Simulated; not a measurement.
## TiRu: equation of state with HSE06

Crystal: TiRu.

```
CELL_PARAMETERS angstrom
3.06700 0.00000 0.00000
0.00000 3.06700 0.00000
0.00000 0.00000 3.06700
ATOMIC_POSITIONS crystal
Ru 0.00000 0.00000 0.00000
Ti 0.50000 0.50000 0.50000
```

- Program: an electronic-structure code
- Task: equation of state
- Functional: HSE06
- Potentials or basis: built-in PAW
- Cutoff: 420 eV
- Density cutoff: 1680 eV
- k mesh: 6 × 6 × 6
- Occupations: fermi-dirac, width 0.05 eV
- Spin: no spin polarisation

```yaml
Equilibrium_volume: 14.28 Å³/atom
Bulk_modulus: 246 GPa
Pressure_derivative_of_the_bulk_modulus: 4.3
```

Energy against volume, from the lowest point:
```
volume (Å³/atom)  energy (meV/atom)
          13.559              29.93
          13.848               9.80
          14.136               0.17
          14.425               0.00
          14.713               8.35
          15.002              24.35
          15.290              47.20
```

All runs of the series together: 120 s on 2 threads of AMD EPYC 7R13 Processor (Zen 3), on a shared host.

Caveat: the PAW data sets were made with another functional, which shifts forces and pressure a little.
